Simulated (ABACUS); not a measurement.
**NiTe2 (Melonite) under changes of volume**

One of the cells (22.795 Å³/atom); the others are scaled copies at fixed shape and fractional positions:

```
Te Ni
1.0
     3.86100    0.00000    0.00000
    -1.93050    3.34372    0.00000
     0.00000    0.00000    5.29700
Te Ni
2 1
Direct
  0.66667 0.33333 0.75000
  0.33333 0.66667 0.25000
  0.00000 0.00000 0.00000
```

```yaml
Program: ABACUS 3.10.1
Functional: PBE
Potentials_or_basis: PseudoDojo NC SR 0.4.1 PBE standard
Cutoff: 1361 eV
Density_cutoff: 5442 eV
Basis: DZP LCAO (the cutoffs set its grid)
k_mesh: 8 × 8 × 5
Occupations: fermi-dirac, width 0.05 eV
Spin: collinear spin, ferromagnetic start
Starting_moments: "[0.0, 0.0, 1.0] μB"
```

| volume (Å³/atom) | energy over the lowest point (meV/atom) | pressure (GPa) | largest force (eV/Å) |
| --- | --- | --- | --- |
| 21.427 | 70.96 | 10.3 | 0.803 |
| 21.883 | ? | ? | ? |
| 22.339 | 25.85 | 5.8 | 0.449 |
| 22.795 | 12.14 | 3.8 | 0.292 |
| 23.251 | 3.71 | 2.1 | 0.147 |
| 23.707 | 0.00 | 0.6 | 0.014 |
| 24.163 | 0.40 | -0.8 | 0.108 |

Problem. What does the run at 21.883 Å³/atom give?

Solution. Energy over the lowest point 45.19 meV/atom; pressure 7.9 GPa; largest force 0.619 eV/Å.

Worked out: A Birch-Murnaghan fit of order 3 (a polynomial in V^(-2/3)) to the other rows has its minimum at 23.88 Å³/atom with B0 = V·E''(V) = 75 GPa and B' = 4.3 at fixed shape and positions, which overstates the stiffness. It gives 45.20 meV/atom at 21.883 Å³/atom, against the run's 45.19, and -dE/dV = 7.9 GPa, against 7.9.

Energies are extrapolated to zero smearing.

Caveats: the atomic orbitals were generated for these runs and aren't a published set; the basis of atomic orbitals isn't converged, which shifts pressures, moduli and gaps.

Timing: 7 timed runs behind this (PBE equation of state; inputs of 3 atoms) took 21 to 25 s of wall time each (median 23 s), on 4 MPI ranks of AMD EPYC 7B13 (Zen 3). Launch command: `OMP_NUM_THREADS=1 mpirun -np 4 abacus > log`. The hosts were shared, so the times are rough.
